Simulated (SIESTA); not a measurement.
Write the native input for SIESTA 5.4.2 that does the following.

```yaml
Task: single point
Functional: PBEsol
Potentials_or_basis: PseudoDojo 0.4 standard (PBEsol files)
Basis: DZP (energy shift 0.003 Ry; two zetas on semicore shells)
Grid_cutoff: 800 Ry
Energy_shift: 0.003 Ry
k_mesh: 8 × 8 × 8
Occupations: fermi-dirac, width 0.05 eV
Spin: no spin polarisation
```

The system is YCl.

```
Y Cl
1.0
     1.87615    1.08320    9.17500
    -1.87615    1.08320    9.17500
     0.00000   -2.16639    9.17500
Y Cl
2 2
Direct
  0.78234 0.79048 0.77464
  0.21594 0.20762 0.22601
  0.59925 0.61394 0.62591
  0.38084 0.40450 0.37857
```

The cell isn't the ideal one: atoms moved at random, drawn with an rms of 0.05 Å.

These files were run (other wordings do the same):

YCl.fdf

```
SystemName                      YCl
SystemLabel                     YCl
NumberOfSpecies                 2
NumberOfAtoms                   4
%block ChemicalSpeciesLabel
  1  39 Y
  2  17 Cl
%endblock ChemicalSpeciesLabel

LatticeConstant                 1.0 Ang
%block LatticeVectors
     1.8761500000     1.0831957075     9.1750000000
    -1.8761500000     1.0831957075     9.1750000000
     0.0000000000    -2.1663914151     9.1750000000
%endblock LatticeVectors
AtomicCoordinatesFormat         Fractional
%block AtomicCoordinatesAndAtomicSpecies
     0.7823440000     0.7904850000     0.7746380000  1  Y
     0.2159390000     0.2076230000     0.2260150000  1  Y
     0.5992480000     0.6139420000     0.6259090000  2  Cl
     0.3808410000     0.4045040000     0.3785740000  2  Cl
%endblock AtomicCoordinatesAndAtomicSpecies

%block kgrid.MonkhorstPack
    8   0   0  0.0
    0   8   0  0.0
    0   0   8  0.0
%endblock kgrid.MonkhorstPack
XC.Functional                   GGA
XC.Authors                      PBEsol
PAO.BasisSize                   DZP
PAO.EnergyShift                 0.003 Ry
Mesh.Cutoff                     800 Ry
OccupationFunction              FD
ElectronicTemperature           0.05 eV
MaxSCFIterations                120
SCF.MustConverge                false
SCF.Mixer.Method                Pulay
SCF.Mixer.Weight                0.25
SCF.Mixer.History               8
SCF.DM.Tolerance                5.0e-05
SCF.H.Tolerance                 1.0e-03 eV
WriteForces                     true
Charge.Mulliken                 end
%block PAO.Basis
  Y 5
  n=4 0 2
    3.677 0.000
  n=5 0 2
    9.410 0.000
  n=4 1 2
    4.308 0.000
  n=5 1 1
    9.410
  n=4 2 2
    8.311 0.000
%endblock PAO.Basis
```

Potentials or basis: PseudoDojo 0.4 standard (PBEsol files), DZP (energy shift 0.003 Ry; two zetas on semicore shells).

Run with:

```bash
$ siesta YCl.fdf > YCl.out 2>&1
```

Results of the run:

The pressure is -0.6 GPa, the largest force is 0.222 eV/Å and the band gap on the k mesh is none (metal or under the smearing width).

Caveat: the basis of atomic orbitals isn't converged, which shifts pressures, moduli and gaps.

Run time: 9.9 min on 1 thread of Arm Neoverse V2 (shared host), peak memory 3.3 GiB.
